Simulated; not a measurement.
Level of theory: DFT, PBE, scalar-relativistic, no spin polarisation; plane waves to 420 eV with PAW datasets, Γ-centred 4×4×4 mesh, 0.05 eV Gaussian smearing. The datasets are the program's generated set soft_2.

A compound XSiO4 has these computed properties.

* Space group: P2_1/c (No. 14)
* Conventional cell: a = 6.551 Å, b = 7.023 Å, c = 8.140 Å, α = 90.00°, β = 125.70°, γ = 90.00°
* Volume: 12.67 Å³/atom
* Band gap: 4.69 eV
* Smallest direct gap: 4.77 eV
* f electrons (orthogonalised atomic orbitals): X 0.64
* Formation energy from the elements (0 K, uncorrected): -3.31 eV/atom

Sites: X on 4e, Si on 4e, O on 4e, O on 4e, O on 4e, O on 4e.

Which element is X?
A. Th
B. Ra
C. Ac
D. Pa

A. X is Th, so the compound is ThSiO4.

The chain of runs began from a cell as deposited in COD, expanded in volume.

Semilocal functionals underestimate band gaps, commonly by a third or more. No spin–orbit coupling, a notable omission for heavy elements.

Time and hardware: 6 of the runs behind this (inputs of 24 atoms) needed 2.2 to 6.2 min of wall time each (median 2.4 min), on 8 threads of Arm Neoverse N1. The hosts were shared, and the program was a development build.
